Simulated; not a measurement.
**Formation energy of LaRuSi**

The computed numbers are results of PBE with spin–orbit coupling (two-component spinors) in a plane-wave PAW code at 420 eV, 8×8×4 k-mesh, Gaussian smearing of 0.05 eV. The datasets are the program's generated set soft_2.

The chain of runs began from a cell as deposited in COD, expanded in volume.

It takes space group P4/nmm (No. 129, tetragonal). Conventional cell: a = 4.253 Å, b = 4.253 Å, c = 7.180 Å, α = 90.00°, β = 90.00°, γ = 90.00°. La (site symmetry 4mm) is surrounded by 4 Ru at 3.11 Å and 5 Si at 3.20 to 3.46 Å. Around Si (site symmetry 4mm) lie 4 Ru at 2.44 Å. Ru (site symmetry -4m2) is surrounded by 4 Si at 2.44 Å. (Shells end 15 % past the nearest neighbour.)

The elements were computed in their standard states with the same datasets, cutoff and functional. Total energies depend on the potentials used, so only differences within one code and one set of settings carry meaning.

Energy of the relaxed cell (6 atoms, smearing extrapolated to zero): -25547.669 eV. Elements, in eV/atom: La -6255.409, Si -635.812, Ru -5880.261.

Question: What is the formation energy?

Answer: [-25547.669 − (2 × -6255.409 + 2 × -635.812 + 2 × -5880.261)] / 6 = -0.78 eV/atom, or -76 kJ per mole of atoms.

The value is for 0 K, without zero-point energy. A negative value shows stability against the elements alone, not against other compounds or structures.

Time and hardware: the run behind this (6 atoms in its input, 3 SCF iterations) needed 5.4 min of wall time on 4 threads of Arm Neoverse V1, with a peak memory of 2.5 GiB. Launch command: `dft run input.yaml --threads 4 --pin off --max-ram 8192MiB --backend cpu --events-out ev --progress --plain --runs-dir out`. The host was shared, so the time is rough. The program was a development build.
